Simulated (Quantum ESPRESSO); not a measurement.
HfS2:

```
Hf S
1.0
     3.63966    0.00000    0.00000
    -1.81983    3.15204    0.00000
     0.00000    0.00000    6.05556
Hf S
1 2
Direct
  0.00000 0.00000 0.00000
  0.33333 0.66667 0.23605
  0.66667 0.33333 0.76395
```

The cell is a database's computed one.

Base run:

| Item | Value |
| --- | --- |
| Program | Quantum ESPRESSO 7.5 |
| Functional | PBE |
| Potentials or basis | PseudoDojo 0.4.1 SR PBE standard |
| Cutoff | 789 eV |
| Density cutoff | 3157 eV |
| k mesh | 12 × 12 × 8 |
| Occupations | fixed |
| Spin | no spin polarisation |

Its results: band gap on the k mesh, mean-field level 1.22 eV, indirect (least direct gap 1.96 eV).

Q: The run is repeated on the same cell with these changes: k mesh from 12 × 12 × 8 to 3 × 3 × 4; k mesh of the self-consistent run from 12 × 12 × 8 to 12 × 12 × 6. What comes out?

A: Band gap on the k mesh, mean-field level 1.44 eV, indirect (least direct gap 2.01 eV).

Caveats: some runs use coarse meshes; spin-orbit coupling is left out, which moves the levels of the heavy elements; an odd mesh through Γ misses points on the zone boundary, where band edges often lie (some runs).

Run times: of two timed runs behind this (PBE single point; inputs of 3 atoms), the shorter took 1.9 min of wall time and the longer 5 min, on one thread of Arm Neoverse V2 or Intel Xeon Platinum 8488C (Sapphire Rapids). The hosts were shared, so the times are rough.
